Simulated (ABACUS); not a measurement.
# BN (F-43m) in ABACUS: relaxation of cell and atoms with HLE16

Aim: the relaxation of cell and atoms of BN with HLE16.

Program: ABACUS 3.10.1. These are calculated values, not measurements. Logs are shortened: lines on timing, memory, paths and dates and some standing lists are left out, and cuts for length are marked.

## Step 1: Starting point

The structure is cubic, space group F-43m (No. 216). Conventional cell: a = 3.626 Å, b = 3.626 Å, c = 3.626 Å, α = 90.00°, β = 90.00°, γ = 90.00°. Around N (site symmetry -43m) lie 4 B at 1.57 Å. B (site symmetry -43m) has 4 N at 1.57 Å as nearest neighbours.

The cell is a database's computed one.

## Step 2: Relaxation of cell and atoms, HLE16

File run_abacus.py:

```python
"""ABACUS run from a structure file: ASE reads it, the script writes STRU, KPT and INPUT."""
import re
import subprocess
from ase.io import read
from ase.units import Bohr

atoms = read("BN.cif")
atoms = atoms[(-atoms.numbers).argsort(kind="stable")]  # ABACUS lists atoms element by element
pseudo = {'N': 'N.upf', 'B': 'B.upf'}
orbital = {}
magmoms = None
kmesh = [10, 10, 10]
params = {
    'suffix': 'BN',
    'calculation': 'cell-relax',
    'basis_type': 'pw',
    'pseudo_dir': './',
    'symmetry': 1,
    'dft_functional': 'GGA_XC_HLE16',
    'ecutwfc': 92,
    'pseudo_rcut': 10,
    'nspin': 1,
    'nbands': 8,
    'ks_solver': 'dav',
    'smearing_method': 'fd',
    'smearing_sigma': 0.00367493,
    'scf_thr': 1e-08,
    'scf_nmax': 100,
    'mixing_type': 'broyden',
    'mixing_beta': 0.7,
    'cal_force': 1,
    'cal_stress': 1,
    'relax_nmax': 60,
    'force_thr_ev': 0.01,
    'relax_method': 'cg',
    'out_stru': 1,
    'stress_thr': 0.5,
    'kpar': 4,
}

symbols = atoms.get_chemical_symbols()
elements = list(dict.fromkeys(symbols))
lines = ["ATOMIC_SPECIES"] + [f"{e} {atoms.get_masses()[symbols.index(e)]:.4f} {pseudo[e]}" for e in elements]
if orbital:
    lines += ["", "NUMERICAL_ORBITAL"] + [orbital[e] for e in elements]
lines += ["", "LATTICE_CONSTANT", f"{1 / Bohr:.10f}", "", "LATTICE_VECTORS"]
lines += [" ".join(f"{x:.10f}" for x in v) for v in atoms.cell]
lines += ["", "ATOMIC_POSITIONS", "Direct"]
for e in elements:
    lines += ["", e, "0.0", str(symbols.count(e))]
    for i, p in enumerate(atoms.get_scaled_positions(wrap=False)):
        if symbols[i] == e:
            mag = "" if magmoms is None else " mag " + " ".join(str(x) for x in (magmoms[i] if isinstance(magmoms[i], list) else [magmoms[i]]))
            lines.append(" ".join(f"{x:.10f}" for x in p) + " 1 1 1" + mag)
open("STRU", "w").write("\n".join(lines) + "\n")
open("KPT", "w").write("K_POINTS\n0\nGamma\n%d %d %d 0 0 0\n" % tuple(kmesh))
open("INPUT", "w").write("INPUT_PARAMETERS\n" + "".join(f"{k:<20s}{v}\n" for k, v in params.items()))

done = subprocess.run(['mpirun', '-np', '4', 'abacus'])
if done.returncode:
    raise SystemExit(done.returncode)
log = open("OUT.BN/running_cell-relax.log").read()
print("final energy (eV):", re.findall(r"FINAL_ETOT_IS (\S+)", log))
```

File BN.cif:

```cif
data_BN
_cell_length_a 2.56397060
_cell_length_b 2.56397060
_cell_length_c 2.56397060
_cell_angle_alpha 60.00000000
_cell_angle_beta 60.00000000
_cell_angle_gamma 60.00000000
_space_group_name_H-M_alt 'P1'
_space_group_name_Hall 'P 1'
_space_group_IT_number 1
loop_
_space_group_symop_operation_xyz
'x,y,z'
loop_
_atom_site_label
_atom_site_type_symbol
_atom_site_symmetry_multiplicity
_atom_site_Wyckoff_symbol
_atom_site_fract_x
_atom_site_fract_y
_atom_site_fract_z
_atom_site_occupancy
N1 N 1 a 0.2500000000 0.2500000000 0.2500000000 1
B1 B 1 a 0.0000000000 0.0000000000 0.0000000000 1
```

Potentials or basis: unnamed-code NC PBE, plane waves.

Run with:

```sh
OMP_NUM_THREADS=1 python run_abacus.py > log
```

running log:

```text
[... set-up lines left out ...]
 PW ALGORITHM --------------- ION=   1  ELEC=   1--------------------------------

 Density error is 0.449740464903
                          Error Threshold = 0.01
----------------------------------------------------------
     Energy           Rydberg                 eV
----------------------------------------------------------
 E_KohnSham     -29.7580237885       -404.8786847431
 E_Harris       -28.4383584102       -386.9237161443
 E_Fermi        0.6755598293         9.1914630179
----------------------------------------------------------

 PW ALGORITHM --------------- ION=   1  ELEC=   2--------------------------------

 Density error is 0.126020288
                          Error Threshold = 0.00562175581129
----------------------------------------------------------
     Energy           Rydberg                 eV
----------------------------------------------------------
 E_KohnSham     -29.8631771937       -406.3093702178
 E_Harris       -30.5426790992       -415.5544679348
 E_Fermi        0.8294189049         11.2848231352
----------------------------------------------------------
[... 135 lines left out ...]
 PW ALGORITHM --------------- ION=   2  ELEC=   1--------------------------------
 Notice: Threshold on eigenvalues was too large.
 hsover_error=0.080000 > DRHO=0.012022
 Origin diag ethr = 0.010000
 New diag ethr = 0.000150

 Density error is 0.012128151360
                          Error Threshold = 0.000150270457
----------------------------------------------------------
     Energy           Rydberg                 eV
----------------------------------------------------------
 E_KohnSham     -29.8280335438       -405.8312163304
 E_Harris       -29.7035192384       -404.1371122948
 E_Fermi        1.4335073895         19.5038686223
----------------------------------------------------------

[... 4 further cycles ...]
 PW ALGORITHM --------------- ION=   2  ELEC=   6--------------------------------

 Density error is 0.000000000785
                          Error Threshold = 0.000000000196
----------------------------------------------------------
     Energy           Rydberg                 eV
----------------------------------------------------------
 E_KohnSham     -29.8289685918       -405.8439383113
 E_KS(sigma->0) -29.8289685918       -405.8439383113
 E_Harris       -29.8289769669       -405.8440522610
 E_band         3.3160691716         45.1174356954
 E_one_elec     11.2909456994        153.6211973207
 E_Hartree      3.0511226372         41.5126531631
 E_xc           -13.1686745530       -179.1690090286
 E_Ewald        -31.0023623754       -421.8087797665
 E_entropy(-TS) 0.0000000000         0.0000000000
 E_descf        0.0000000000         0.0000000000
 E_exx          0.0000000000         0.0000000000
 E_Fermi        1.4574783551         19.8300103405
----------------------------------------------------------
[... 54 lines left out ...]
 PW ALGORITHM --------------- ION=   3  ELEC=   1--------------------------------
 Notice: Threshold on eigenvalues was too large.
 hsover_error=0.080000 > DRHO=0.019780
 Origin diag ethr = 0.010000
 New diag ethr = 0.000247

 Density error is 0.020029679088
                          Error Threshold = 0.000247248705
----------------------------------------------------------
     Energy           Rydberg                 eV
----------------------------------------------------------
 E_KohnSham     -29.9325053052       -407.2526275658
 E_Harris       -30.0563678806       -408.9378643598
 E_Fermi        1.1834286722         16.1013731189
----------------------------------------------------------

[... 5 further cycles ...]
 PW ALGORITHM --------------- ION=   3  ELEC=   7--------------------------------

 Density error is 0.000000000166
                          Error Threshold = 0.000000000143
----------------------------------------------------------
     Energy           Rydberg                 eV
----------------------------------------------------------
 E_KohnSham     -29.9406266965       -407.3631247634
 E_KS(sigma->0) -29.9406266965       -407.3631247634
 E_Harris       -29.9406069781       -407.3628564809
 E_band         1.0803322578         14.6986744389
 E_one_elec     6.9997672395         95.2367191315
 E_Hartree      3.6306408277         49.3974026480
 E_xc           -12.4758497634       -169.7426441748
 E_Ewald        -28.0951850003       -382.2546023681
 E_entropy(-TS) 0.0000000000         0.0000000000
 E_descf        0.0000000000         0.0000000000
 E_exx          0.0000000000         0.0000000000
 E_Fermi        0.9364815619         12.7414853141
----------------------------------------------------------
[... 54 lines left out ...]
 PW ALGORITHM --------------- ION=   4  ELEC=   1--------------------------------
 Notice: Threshold on eigenvalues was too large.
 hsover_error=0.080000 > DRHO=0.003664
 Origin diag ethr = 0.010000
 New diag ethr = 0.000046

 Density error is 0.003637151408
                          Error Threshold = 0.000045804662
----------------------------------------------------------
     Energy           Rydberg                 eV
----------------------------------------------------------
 E_KohnSham     -29.9402966253       -407.3586339140
 E_Harris       -29.8478156260       -406.1003653665
 E_Fermi        0.9400869050         12.7905385226
----------------------------------------------------------

[... 4 further cycles ...]
 PW ALGORITHM --------------- ION=   4  ELEC=   6--------------------------------

 Density error is 0.000000001154
                          Error Threshold = 0.000000000196
----------------------------------------------------------
     Energy           Rydberg                 eV
----------------------------------------------------------
 E_KohnSham     -29.9409097554       -407.3669759772
 E_KS(sigma->0) -29.9409097554       -407.3669759772
 E_Harris       -29.9409484268       -407.3675021281
 E_band         1.1598739525         15.7808947159
 E_one_elec     7.1625331432         97.4512628615
 E_Hartree      3.6057764162         49.0591049747
 E_xc           -12.5015451670       -170.0922480754
 E_Ewald        -28.2076741478       -383.7850957380
 E_entropy(-TS) 0.0000000000         0.0000000000
 E_descf        0.0000000000         0.0000000000
 E_exx          0.0000000000         0.0000000000
 E_Fermi        0.9552815410         12.9972721512
----------------------------------------------------------
[... 2319 lines left out ...]
----------------------------------------------------------------
 TOTAL-STRESS (KBAR)
----------------------------------------------------------------
         0.0941244093         0.0000000000         0.0000000000
         0.0000000000         0.0941244093        -0.0000000000
        -0.0000000000        -0.0000000000         0.0941244093
----------------------------------------------------------------
 TOTAL-PRESSURE: 0.094124 KBAR

 Largest gradient in force is 0.000000 eV/A.
 Threshold is 0.010000 eV/A.

 Largest gradient in stress is 0.094124 kbar.
 Threshold is 0.500000 kbar.

 Relaxation is converged!

 --------------------------------------------
 !FINAL_ETOT_IS -407.3671998176563989 eV
 --------------------------------------------
```

Wall time 29 s (4 MPI ranks of Intel Xeon Platinum 8488C (Sapphire Rapids), shared host); peak memory 0.36 GiB.

What came out:

| Property | Result |
| --- | --- |
| Free energy | -407.3672 eV |
| Relaxed volume | 4.79 Å³/atom |
| Relaxed cell | a = 2.384 Å, b = 2.384 Å, c = 2.384 Å, α = 60.00°, β = 60.00°, γ = 60.00° |
| Space group after relaxing (to 0.05 Å) | F-43m (No. 216) |
| Energy gained by relaxing | 355.0 meV/atom |
| Ionic steps | 30 |
| Pressure after relaxing | 0.0 GPa |
| Band gap on the k mesh | 5.77 eV, indirect (least direct gap 10.35 eV) |

The path:
```
step  energy change (eV)  largest force (eV/Å)  pressure (GPa)  volume (Å³)
   1              0.0000                0.0000          -82.24        11.92
   2              0.8132                0.0000          258.29         7.24
   3             -0.7060                0.0000           -8.54         9.73
   4             -0.7098                0.0000           -2.05         9.62
   5             -0.7098                0.0000           -1.93         9.62
   6             -0.7099                0.0000           -1.65         9.61
   7             -0.7099                0.0000           -1.66         9.61
   8             -0.7099                0.0000           -1.66         9.61
   9             -0.7099                0.0000           -1.65         9.61
  10             -0.7099                0.0000           -1.64         9.61
  11             -0.7099                0.0000           -1.64         9.61
  12             -0.7099                0.0000           -1.58         9.61
  13             -0.7099                0.0000           -1.57         9.61
  14             -0.7099                0.0000           -1.57         9.61
  15             -0.7099                0.0000           -1.52         9.61
  16             -0.7099                0.0000           -1.45         9.61
  17             -0.7099                0.0000           -1.42         9.61
  18             -0.7099                0.0000           -1.35         9.61
  19             -0.7099                0.0000           -1.31         9.60
  20             -0.7100                0.0000           -1.17         9.60
  21             -0.7100                0.0000           -1.10         9.60
  22             -0.7100                0.0000           -0.92         9.60
  23             -0.7100                0.0000           -0.88         9.60
  24             -0.7100                0.0000           -0.68         9.59
  25             -0.7100                0.0000           -0.59         9.59
  26             -0.7100                0.0000           -0.34         9.59
  27             -0.7100                0.0000           -0.29         9.59
  28             -0.7100                0.0000           -0.17         9.58
  29             -0.7100                0.0000           -0.13         9.58
  30             -0.7100                0.0000            0.01         9.58
```

Final structure:
```
CELL_PARAMETERS angstrom
2.38408 0.00000 0.00000
1.19204 2.06467 0.00000
1.19204 0.68822 1.94659
ATOMIC_POSITIONS crystal
N 0.25000 0.25000 0.25000
B 0.00000 0.00000 0.00000
```

Caveat: the volume moved by over 15 %; the potentials were made for a functional far from this one; the potentials were made for another functional, which shifts forces and pressure. A k mesh can miss the band edges.
